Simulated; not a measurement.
# How much do the gradients of ThSiO4 depend on the method?

Cell: a COD entry, ions relaxed with PBE at fixed cell.

```yaml
crystal:
  lattice:
    - [-3.57100, 3.57100, 3.16350]
    - [3.57100, -3.57100, 3.16350]
    - [3.57100, 3.57100, -3.16350]
  atoms:
    - { symbol: Th, position: [0.00000, 0.00000, 0.00000] }
    - { symbol: Th, position: [0.75000, 0.25000, 0.50000] }
    - { symbol: Si, position: [0.50000, 0.50000, 0.00000] }
    - { symbol: Si, position: [0.25000, 0.75000, 0.50000] }
    - { symbol: O, position: [0.51165, 0.33416, 0.17748] }
    - { symbol: O, position: [0.08416, 0.40668, 0.32252] }
    - { symbol: O, position: [0.15668, 0.33416, 0.82252] }
    - { symbol: O, position: [0.08416, 0.76165, 0.67748] }
    - { symbol: O, position: [0.23835, 0.91584, 0.32252] }
    - { symbol: O, position: [0.66584, 0.48835, 0.82252] }
    - { symbol: O, position: [0.59332, 0.91584, 0.67748] }
    - { symbol: O, position: [0.66584, 0.84332, 0.17748] }
```

Atoms are numbered from 1 in the order listed; like atoms form one site, named after its first atom.

First run. Level of theory: DFT, PBE, plane waves and PAW, scalar-relativistic, 420 eV cutoff, Γ-centred 5×5×5 k-points, Fermi–Dirac smearing 0.02 eV.

| site | atom | V_zz (10²¹ V/m²) | η |
| --- | --- | --- | --- |
| Th | 1 | -9.90 | 0.00 |
| Si | 3 | -1.76 | 0.00 |
| O | 5 | 5.10 | 0.21 |

Second run. The same atoms and settings, except that the functional is r2SCAN and the cutoff is 500 eV.

Problem. Given the first result, estimate the second.

Solution. 

```json
{"site": "Th", "atom": "1", "V_zz": "-9.46", "η": "0.00", "change of V_zz": "+0.44"}
{"site": "Si", "atom": "3", "V_zz": "-1.83", "η": "0.00", "change of V_zz": "-0.07"}
{"site": "O", "atom": "5", "V_zz": "5.05", "η": "0.15", "change of V_zz": "-0.05"}
```

The largest change of V_zz is on Th, from -9.90 to -9.46. In per cent, |V_zz| changes by -4 on Th, +4 on Si, -1 on O (all sites that start above 0.5).

Spin–orbit coupling is left out, which shifts gradients on Th by tens of per cent. The database entry as given showed forces above 3 eV/Å or a pressure above 30 GPa, though relaxing it moves no atom far.
For the second run: The largest force is 0.4 eV/Å, so the atoms aren't at the calculated equilibrium and relaxing them would move these values.

Time and hardware: of two timed runs behind this (inputs of 12 atoms), the shorter needed 38 s of wall time and the longer 70 s, on one thread of AMD EPYC 7R43 (Zen 3). Launch command: `dft run input.yaml --threads 1 --pin off --max-ram 3072MiB --backend cpu --events-out ev --progress --plain --runs-dir out`. The hosts were shared, and the program was a development build.
